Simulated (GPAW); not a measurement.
The system is TiAu.

```
CELL_PARAMETERS angstrom
3.32226 0.00000 0.00000
0.00000 3.32226 0.00000
0.00000 0.00000 6.10292
ATOMIC_POSITIONS crystal
Au 0.50000 0.00000 0.63966
Au 0.00000 0.50000 0.36034
Ti 0.50000 0.00000 0.13550
Ti 0.00000 0.50000 0.86450
```

Measurements of this composition are mostly on another form, of space group No. 51.

Base run:

- Program: GPAW 26.7.0
- Functional: LDA
- Potentials or basis: the program's PAW data sets (release 1.2.1) made for this functional
- Cutoff: 600 eV
- Basis: pw
- k mesh: 7 × 7 × 4
- Occupations: fermi-dirac, width 0.05 eV
- Spin: no spin polarisation

Its results: pressure -7.3 GPa; largest force 0.115 eV/Å.

**Question.** The run is repeated on the same cell with these changes: functional from LDA to PBEsol; potentials or basis from the program's PAW data sets (release 1.2.1) made for this functional to PAW data sets generated in the run's folder for this functional. What comes out?

**Answer.** Pressure -3.0 GPa; largest force 0.029 eV/Å.

Caveats: with these Cu and Au data sets, volumes or pressures lay over 1.5 % or 2 GPa off other programs in two to four cells of ten.

Wall times with 4 atoms in the input: LDA band structure, 1.8 min; PBEsol band structure, 1.9 min. They ran on one thread of Arm Neoverse V2. This isn't a like-for-like benchmark. The hosts were shared with other jobs.
